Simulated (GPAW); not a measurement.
Runs of GPAW 26.7.0 on MoS2. The cell holds a slab with vacuum, 6 atoms: a = 3.185 Å, b = 3.185 Å, c = 21.671 Å, α = 90.00°, β = 90.00°, γ = 120.00°. 

```tsv
task	level	potentials or basis	cell	k mesh	cutoff (eV)	smearing	exx fractions	optimizer	fmax	max steps	band path	mesh quality	gap on the mesh (eV)	V0 of scaled cells (Å³/atom)	B0 (GPa)	largest force (eV/Å)
one-shot levels on a semilocal density	r2SCAN	GPAW PAW data sets (gpaw-data 1.2.1), pw	as given	4 × 4 × 1	500	fermi-dirac 0.001 eV	r2SCAN0 0.25, r2SCANh 0.1, r2SCAN50 0.5	-	-	-	-	coarse	1.79	-	-	-
relaxation of cell and atoms	PBEsol+D4	PAW data sets generated in the run's folder for this functional, pw	relaxed	6 × 6 × 1	600	fermi-dirac 0.05 eV	-	BFGS	0.05 eV/Å	60	-	coarse	(a)	-	-	0.02
band structure	LDA	JTH PAW 2.0, LDA, pw	as given	6 × 6 × 1	600	fermi-dirac 0.05 eV	-	-	-	-	GMKGALHA,LM,KH	coarse	1.24	-	-	0.38
equation of state	LDA	the program's PAW data sets (release 1.2.1) made for this functional, newer versions, pw	as given	6 × 6 × 1	600	fermi-dirac 0.05 eV	-	-	-	-	-	coarse	-	30.41	92	-
equation of state	PBEsol	PAW data sets generated in the run's folder for this functional, pw	as given	10 × 10 × 2	600	fermi-dirac 0.05 eV	-	-	-	-	-	not flagged	-	31.03	87	-
band structure	LDA	the program's PAW data sets (release 1.2.1) made for this functional, pw	as given	6 × 6 × 1	600	fermi-dirac 0.05 eV	-	-	-	-	GMKGALHA,LM,KH	not flagged	(b)	-	-	0.42
dielectric tensor	LDA	the program's PAW data sets (release 1.2.1) made for this functional, pw	as given	8 × 8 × 1	450	fermi-dirac 0.001 eV	-	-	-	-	-	not flagged	1.39	-	-	-
equation of state	LDA	PAW data sets generated in the run's folder for this functional, pw	as given	6 × 6 × 1	600	fermi-dirac 0.05 eV	-	-	-	-	-	coarse	-	30.42	91	-
```

Alike in all rows: no spin polarisation.

Question: Fill in the values left out.

Answer: (a) 1.12; (b) 1.21.

Caveats: some runs use coarse meshes; the cell was scaled at fixed shape and fractional positions, which overstates the stiffness of a crystal with free parameters, most of all of layers and chains (some runs); energy and the plain gap are those of the semilocal run (some runs); the hybrids' values are one shot on its orbitals and mesh (some runs); the PAW data sets were made with another functional, which shifts forces and pressure a little (some runs); the real-space grid changes only in steps as the cell moves (some runs); the program truncates these outside data sets (some runs); the long-wavelength limit can be off by several per cent where d states take part (some runs).

A k mesh can miss the band edges, and the runs leave out spin-orbit coupling on Mo.

Not every run made on this cell is shown here.

Cost: 8 timed runs behind this (inputs of 6 atoms) took 3.2 to 16 min of wall time each (median 6.5 min), on 1 to 4 threads or MPI ranks of various AMD EPYC, Arm Neoverse and Intel Xeon processors. Of these: LDA equation of state (2 runs), 3.2 to 4.4 min each on one thread; PBEsol equation of state, 6.2 min on 4 MPI ranks; LDA band structure (2 runs), 7.7 to 12 min each on one thread; PBEsol+D4 cell relaxation, 16 min on one thread. Each time covers all that its run computed. The hosts were shared with other jobs, which can slow a run.
